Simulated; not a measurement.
AlGaP$_{2}$: do energies and stresses tell the same story?

Level of theory: DFT PBE, scalar-relativistic, plane waves, PAW.

Cutoff 420 eV; k points 8×8×6 on the computed 4-atom cell (Γ-centred); Gaussian smearing, width 0.02 eV; no spin polarisation.

Relaxed cell: P-4m2, a = 3.896 Å, b = 3.896 Å, c = 5.502 Å, α = 90.00°, β = 90.00°, γ = 90.00°, 4 atoms in the primitive cell. Whether it is the stable form of this composition wasn't checked.

Energies at zero smearing and pressures from the stress tensor, at volumes with shape and atoms relaxed:
```tsv
V (Å³/atom)	E − E(first) (meV/atom)	P (GPa)
18.374	0.00	13.45
19.000	-44.17	9.25
19.627	-73.17	5.68
20.253	-89.24	2.63
20.879	-94.29	0.03
21.506	-89.95	-2.19
22.132	-77.63	-4.07
22.967	-50.83	-6.14
```

Question: Check P = −dE/dV between neighbouring volumes, and get the bulk modulus from the pressures alone.

Answer: With 1 eV/Å³ = 160.2 GPa:
| middle V (Å³/atom) | −ΔE/ΔV (GPa) | mean P (GPa) |
| --- | --- | --- |
| 18.687 | 11.298 | 11.355 |
| 19.313 | 7.417 | 7.465 |
| 19.940 | 4.110 | 4.151 |
| 20.566 | 1.291 | 1.326 |
| 21.192 | -1.110 | -1.079 |
| 21.819 | -3.152 | -3.126 |
| 22.550 | -5.141 | -5.102 |

The two differ by 0.06 GPa at most. The mean of two end pressures misses the average over a step by about ΔV² P″/12, up to 0.06 GPa here; with that taken off 0.00 GPa remains. Around V = 20.879 Å³/atom, the two neighbours give B = −V ΔP/ΔV = 20.879 × 4.81 / 1.253 = 80.2 GPa, against B0 = 79.6 GPa from the Birch–Murnaghan fit of the energies.

Wall times with 4 atoms in the input, where recorded: PBE cell relaxation, 13 s on one thread of AMD EPYC 9R45 (Zen 5); PBE fixed-volume relaxation (7 runs), 26 to 31 s each on one thread of Arm Neoverse V2; PBE single point, 87 s on one thread of Arm Neoverse V2. The times give a sense of scale, and aren't a controlled comparison. The hosts were shared, so the times are rough. The program was a development build.
